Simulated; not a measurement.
# CrAgS2: which order of the moments lies lowest

Which pattern of moments lies lowest in CrAgS2 with PBE+U? It is held at the measured cell.

The COD entry's cell or inner coordinates are ideal or old and differ from later refinements, so a difference from it is no clean test against experiment.

Program: an electronic-structure code. Level of theory: DFT, PBE+U, plane waves, PAW. These are calculated values, not measurements.

### Step 1. The starting structure

The structure is trigonal, space group R3m (No. 160). Conventional cell: a = 3.497 Å, b = 3.497 Å, c = 20.481 Å, α = 90.00°, β = 90.00°, γ = 120.00°. Cr (site symmetry 3m) is surrounded by 6 S at 2.39 to 2.45 Å. Around Ag (site symmetry 3m) lie 4 S at 2.36 to 2.71 Å. S (site symmetry 3m) is surrounded by 1 Ag at 2.36 Å and 3 Cr at 2.39 Å. S (site symmetry 3m) is surrounded by 3 Cr at 2.45 Å and 3 Ag at 2.71 Å.

As a file:

```cif
data_structure
_symmetry_space_group_name_H-M 'R3m:H'
_symmetry_Int_Tables_number 160
_cell_length_a 3.4974
_cell_length_b 3.4974
_cell_length_c 20.4810
_cell_angle_alpha 90.000
_cell_angle_beta 90.000
_cell_angle_gamma 120.000
_cell_volume 216.96
loop_
_atom_site_label
_atom_site_type_symbol
_atom_site_symmetry_multiplicity
_atom_site_Wyckoff_symbol
_atom_site_fract_x
_atom_site_fract_y
_atom_site_fract_z
_atom_site_occupancy
Cr1 Cr 3 a 0.00000 0.00000 0.00000 1
Ag1 Ag 3 a 0.66667 0.33333 0.17733 1
S1 S 3 a 0.66667 0.33333 0.06203 1
S2 S 3 a 0.00000 0.00000 0.26590 1
```

### Step 2. Start: parallel

The input, input.yaml:

```yaml
crystal:
  lattice:
    - [3.4974, 2.01922483, 13.654]
    - [-1.7487, 1.00961242, 6.827]
    - [0.0, -2.01922483, 6.827]
  atoms:
    - { symbol: Cr, position: [0.0, 0.0, 0.0], spin: 3.0 }
    - { symbol: Ag, position: [0.078, 0.156, 0.156] }
    - { symbol: S, position: [0.13565, 0.2713, 0.2713] }
    - { symbol: S, position: [0.36705, 0.7341, 0.7341] }
    - { symbol: Cr, position: [0.5, 0.0, 0.0], spin: 3.0 }
    - { symbol: Ag, position: [0.578, 0.156, 0.156] }
    - { symbol: S, position: [0.63565, 0.2713, 0.2713] }
    - { symbol: S, position: [0.86705, 0.7341, 0.7341] }
  symmetry: { tolerance: 0.0003 }
hamiltonian:
  xc: pbe
  pseudopotentials: { kind: paw }
  hubbard: { sites: [{ species: Cr, l: d, u_eff: 3.5 }] }
basis:
  ecutwfc: 420
magnetization:
  spin_polarized: true
scf:
  occupations: { method: fermi_dirac, width: 0.05 }
kpoints:
  mp_grid: { grid: [4, 7, 7], shift: [0, 0, 0] }
output:
  forces: true
  stress: true
  eigenvalues: true
```

Started as:

```console
dft run input.yaml --threads 2 --pin off --max-ram 5120MiB --backend cpu --events-out ev --progress --plain --runs-dir out
```

What it wrote, shortened:

```text
[...]
Cr: projections on atomic orbitals take those of the free atom [Ne] 3s2 3p6 3d5 4s1, of charge +0.00 (hamiltonian.pseudopotentials.projection_atoms); the dataset's partial waves leave at most 7.0e-7 of an orbital's norm unspanned inside its sphere
Ag: projections on atomic orbitals take those of the free atom [Ar 3d10] 4s2 4p6 4d10 5s1, of charge +0.00 (hamiltonian.pseudopotentials.projection_atoms); the dataset's partial waves leave at most 1.2e-5 of an orbital's norm unspanned inside its sphere
S: projections on atomic orbitals take those of the free atom [Ne] 3s2 3p4, of charge +0.00 (hamiltonian.pseudopotentials.projection_atoms); the dataset's partial waves leave at most 1.6e-7 of an orbital's norm unspanned inside its sphere
[...]
Pseudopotentials: kind: paw
Pseudopotential: Cr, paw, valence charge 14, recommended cutoff 420 eV (normal), Cr.paw
Pseudopotential: Ag, paw, valence charge 19, recommended cutoff 420 eV (normal), Ag.paw
Pseudopotential: S, paw, valence charge 6, recommended cutoff 420 eV (normal), S.paw
Functional definition: PBE
[...]
Crystal: 8 atoms, lattice volume = 144.638 Å³
Basis set: ecut = 420 eV, 2823 PW (Γ), FFT grids on a1−a2−a3, a2−a3, a3, exchange–correlation on 90×48×96 points (8 copies of the dense FFT grid, shifted against one another)
Bands: 58, of which v1, the nominal top of the filled ones, is band 45 counted from 1 (44 counted from 0)
[...]
spin-set hold released at iteration 9 (site moments contracting): the magnetisation degrees of freedom join the quasi-Newton model from the next iteration; the mixer history was flushed
[...]
SCF iter  17: F=-25544.547293 eV  HF=-25544.547293 eV  |F-HF|=5.30e-9  |Δ(HF+E_count)|=   1.79e-9  Δρ=1.26e-6 (↑1.26e-6 ↓7.63e-7)  dr2=7.79e-9  dr2_m=2.87e-10  M=6.000 μB ∫|m|=7.463 μB  ethr=1.11e-10  ⟨swp⟩=3.2  Hψ=18929  notcnv=0
[...]
SCF converged after 17 iterations
Magnetization: 6.0000 μB (48.0000 up, 42.0000 down)
Absolute magnetization: 7.4645 μB (∫|ρ↑−ρ↓|, with the PAW one-centre terms)
Spin contamination: 0.3223 ħ² per cell (⟨S²⟩ above its minimum at these occupations)
[...]
Free energy (F): -25544.547293 eV
[...]
E sigma→0 (E₀):  -25544.547269 eV
Entropy (-TS):   -0.000047 eV (-0.006 meV/atom)
Fermi energy:    10.503107 eV
[...]
--- Forces (eV/Å), atoms counted from 1 ---
  atom   1  Cr    -0.00005292    -0.00003055     0.13160068
  atom   2  Ag    -0.00003776    -0.00002180    -0.35024282
  atom   3  S     -0.00031488    -0.00018180     0.13585470
  atom   4  S      0.00040520     0.00023394     0.08279628
  atom   5  Cr    -0.00005292    -0.00003055     0.13160068
  atom   6  Ag    -0.00003776    -0.00002180    -0.35024282
  atom   7  S     -0.00031488    -0.00018180     0.13585470
  atom   8  S      0.00040520     0.00023394     0.08279628
[...]
--- Stress (GPa, compression-positive) ---
        4.275320      -0.004604       0.002281
       -0.004604       4.280637       0.001317
        0.002282       0.001317       3.359134
  P = ⅓ Tr σ = 3.9717 GPa (39.717 kbar)
--- Band table (eV; the first three rows and the last of 120) ---
[...]
Occupation matrices written to <dir>
```

Wall time 45 s (2 threads of Intel Xeon 6975P-C (Granite Rapids), shared host); peak memory 1.1 GiB.

### Step 3. Start: signs +−

Changes to input.yaml since step 2:

```diff
@@ -10,3 +10,3 @@
     - { symbol: S, position: [0.36705, 0.7341, 0.7341] }
-    - { symbol: Cr, position: [0.5, 0.0, 0.0], spin: 3.0 }
+    - { symbol: Cr, position: [0.5, 0.0, 0.0], spin: -3.0 }
     - { symbol: Ag, position: [0.578, 0.156, 0.156] }
```

Started as:

```console
dft run input.yaml --threads 2 --pin off --max-ram 5120MiB --backend cpu --events-out ev --progress --plain --runs-dir out
```

What it wrote, shortened:

```text
Cr: projections on atomic orbitals take those of the free atom [Ne] 3s2 3p6 3d5 4s1, of charge +0.00 (hamiltonian.pseudopotentials.projection_atoms); the dataset's partial waves leave at most 7.0e-7 of an orbital's norm unspanned inside its sphere
Ag: projections on atomic orbitals take those of the free atom [Ar 3d10] 4s2 4p6 4d10 5s1, of charge +0.00 (hamiltonian.pseudopotentials.projection_atoms); the dataset's partial waves leave at most 1.2e-5 of an orbital's norm unspanned inside its sphere
S: projections on atomic orbitals take those of the free atom [Ne] 3s2 3p4, of charge +0.00 (hamiltonian.pseudopotentials.projection_atoms); the dataset's partial waves leave at most 1.6e-7 of an orbital's norm unspanned inside its sphere
[...]
Pseudopotentials: kind: paw
Pseudopotential: Cr, paw, valence charge 14, recommended cutoff 420 eV (normal), Cr.paw
Pseudopotential: Ag, paw, valence charge 19, recommended cutoff 420 eV (normal), Ag.paw
[...]
WARN: an SCF from ferromagnetic starting moments (-3.10, 0.00, 0.00, 0.00, -3.10, 0.00, 0.00, 0.00 Bohr magnetons, atom by atom) was not made, by what the run has read of turns of its moments that order reads lower: the deck asks for what bars it, or types moments that do [...]
Magnetization: 0.0000 μB (45.0000 up, 45.0000 down)
Absolute magnetization: 7.1612 μB (∫|ρ↑−ρ↓|, with the PAW one-centre terms)
Spin contamination: 3.2557 ħ² per cell (⟨S²⟩ above its minimum at these occupations)
[...]
Free energy (F): -25544.479322 eV
[...]
E sigma→0 (E₀):  -25544.479319 eV
Entropy (-TS):   -0.000006 eV (-0.001 meV/atom)
Fermi energy:    10.561679 eV
[...]
--- Forces (eV/Å), atoms counted from 1 ---
  atom   1  Cr     0.02483666     0.01433945     0.19864670
  atom   2  Ag    -0.00550572    -0.00317873    -0.33594889
  atom   3  S     -0.04601458    -0.02656653     0.00338973
  atom   4  S      0.02668584     0.01540708     0.13391037
  atom   5  Cr     0.02483666     0.01433945     0.19864670
  atom   6  Ag    -0.00550572    -0.00317873    -0.33594889
  atom   7  S     -0.04601458    -0.02656653     0.00338973
  atom   8  S      0.02668584     0.01540708     0.13391037
[...]
--- Stress (GPa, compression-positive) ---
        3.575008      -0.336099       0.247447
       -0.336099       3.963102       0.142864
        0.247445       0.142863       3.881335
  P = ⅓ Tr σ = 3.8065 GPa (38.065 kbar)
--- Band table (eV; the first three rows and the last of 120) ---
[...]
Occupation matrices written to <dir>
```

It took 40 s on 2 threads of Intel Xeon 6975P-C (Granite Rapids), shared host; peak memory 1.2 GiB.

### Step 4. Start: no spin

Changes to input.yaml since step 3:

```diff
@@ -6,3 +6,3 @@
   atoms:
-    - { symbol: Cr, position: [0.0, 0.0, 0.0], spin: 3.0 }
+    - { symbol: Cr, position: [0.0, 0.0, 0.0] }
     - { symbol: Ag, position: [0.078, 0.156, 0.156] }
@@ -10,3 +10,3 @@
     - { symbol: S, position: [0.36705, 0.7341, 0.7341] }
-    - { symbol: Cr, position: [0.5, 0.0, 0.0], spin: -3.0 }
+    - { symbol: Cr, position: [0.5, 0.0, 0.0] }
     - { symbol: Ag, position: [0.578, 0.156, 0.156] }
@@ -22,3 +22,3 @@
 magnetization:
-  spin_polarized: true
+  spin_polarized: false
 scf:
```

Started as:

```console
dft run input.yaml --threads 2 --pin off --max-ram 5120MiB --backend cpu --events-out ev --progress --plain --runs-dir out
```

What it wrote, shortened:

```text
[...]
Cr: projections on atomic orbitals take those of the free atom [Ne] 3s2 3p6 3d5 4s1, of charge +0.00 (hamiltonian.pseudopotentials.projection_atoms); the dataset's partial waves leave at most 7.0e-7 of an orbital's norm unspanned inside its sphere
Ag: projections on atomic orbitals take those of the free atom [Ar 3d10] 4s2 4p6 4d10 5s1, of charge +0.00 (hamiltonian.pseudopotentials.projection_atoms); the dataset's partial waves leave at most 1.2e-5 of an orbital's norm unspanned inside its sphere
S: projections on atomic orbitals take those of the free atom [Ne] 3s2 3p4, of charge +0.00 (hamiltonian.pseudopotentials.projection_atoms); the dataset's partial waves leave at most 1.6e-7 of an orbital's norm unspanned inside its sphere
[...]
Pseudopotentials: kind: paw
Pseudopotential: Cr, paw, valence charge 14, recommended cutoff 420 eV (normal), Cr.paw
[...]
SCF converged after 25 iterations
Free energy (F): -25539.022560 eV
[...]
E sigma→0 (E₀):  -25539.005291 eV
Entropy (-TS):   -0.034538 eV (-4.317 meV/atom)
Fermi energy:    10.395296 eV
[...]
--- Forces (eV/Å), atoms counted from 1 ---
  atom   1  Cr     0.02521874     0.01456005     0.24046870
  atom   2  Ag     0.00325384     0.00187860    -0.47431522
  atom   3  S     -0.14706950    -0.08491062     0.37072212
  atom   4  S      0.11859657     0.06847176    -0.13687896
  atom   5  Cr     0.02521874     0.01456005     0.24046870
  atom   6  Ag     0.00325384     0.00187860    -0.47431522
  atom   7  S     -0.14706950    -0.08491062     0.37072212
  atom   8  S      0.11859657     0.06847176    -0.13687896
[...]
--- Stress (GPa, compression-positive) ---
        0.105385       1.819801       0.856796
        1.819801      -1.995940       0.494671
        0.856799       0.494673       0.182914
  P = ⅓ Tr σ = -0.5692 GPa (-5.692 kbar)
--- Band table (eV; the first three rows and the last of 60) ---
[...]
Occupation matrices written to <dir>
```

Run time: 1.8 min. Hardware: 2 threads of Intel Xeon 6975P-C (Granite Rapids), shared host; peak memory 0.93 GiB.

### Step 5. Results

Signs and moments follow the atoms Cr1, Cr5; moments are those inside the atoms' spheres.

| start | moments at the end (μB) | net moment (μB/cell) | above the lowest (meV/atom) | gap on the mesh (eV) | pressure (GPa) |
| --- | --- | --- | --- | --- | --- |
| parallel | +2.92, +2.92 | 6.00 | 0.0 | 0.67 | 4.0 |
| signs +− | +2.86, -2.86 | 0.00 | 8.5 | 0.94 | 3.8 |
| no spin | none | 0.00 | 692.7 | 0.00 | -0.6 |

What this shows: The lowest end, reached from «parallel», has moments +2.92, +2.92 μB; the next state with moments, from «signs +−», lies 8.5 meV/atom higher. Letting moments form gains 693 meV/atom against the run without spin. A gap opens in «parallel», «signs +−» alone. The lowest state stands under 4.0 GPa at this fixed cell, so relaxing could change the energy differences. Only collinear patterns that fit this cell were tried.
